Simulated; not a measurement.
## CuO (Tenorite) under changes of volume

One of the cells (10.135 Å³/atom); the others are scaled copies at fixed shape and fractional positions:

```
Cu O
1.0
     2.34185   -1.71130    0.00000
     2.34185    1.71130    0.00000
    -0.85003    0.00000    5.05787
Cu O
2 2
Cartesian
  0.7459 -0.8557 2.5289
  1.1709 0.8557 0.0000
  1.7043 0.2793 3.7934
  2.1293 -0.2793 1.2645
```

| Quantity | Value |
| --- | --- |
| Program | unnamed code |
| Functional | PBEsol |
| Potentials or basis | built-in PAW |
| Cutoff | 420 eV (not typed: the program's choice for these potentials) |
| k mesh | 10 × 10 × 5 |
| Occupations | fermi-dirac, width 0.05 eV |
| Spin | no spin polarisation |

| volume (Å³/atom) | energy over the lowest point (meV/atom) | pressure (GPa) | largest force (eV/Å) |
| --- | --- | --- | --- |
| 9.527 | 13.01 | 9.7 | 0.155 |
| 9.730 | 3.73 | 5.1 | 0.230 |
| 9.932 | 0.00 | 1.0 | 0.299 |
| 10.135 | 1.19 | -2.7 | 0.362 |
| 10.338 | 6.77 | -6.0 | 0.419 |
| 10.540 | 16.27 | -8.9 | 0.472 |
| 10.743 | ? | ? | ? |

Task: What does the run at 10.743 Å³/atom give?

Result: Energy over the lowest point 29.25 meV/atom; pressure -11.5 GPa; largest force 0.520 eV/Å.

Worked out: A Birch-Murnaghan fit of order 3 (a polynomial in V^(-2/3)) to the other rows has its minimum at 9.98 Å³/atom with B0 = V·E''(V) = 186 GPa and B' = 4.6 at fixed shape and positions, which overstates the stiffness. It gives 29.32 meV/atom at 10.743 Å³/atom, against the run's 29.25, and -dE/dV = -11.6 GPa, against -11.5.

Energies are extrapolated to zero smearing.

Caveats: the run has no spin polarisation; the PAW data sets come from PBE, with cores solved anew for the run's functional, which leaves a small shift of forces and pressure.

Cost: 7 timed runs behind this (PBEsol single point; inputs of 4 atoms) needed 8 to 12 s of wall time each (median 11 s), on one thread of Intel Xeon at 2.3 GHz. Launch command: `dft run input.yaml --threads 1 --pin off --max-ram 3584MiB --backend cpu --events-out ev --progress --plain --runs-dir out`. The hosts were shared with other jobs. The program was a development build.
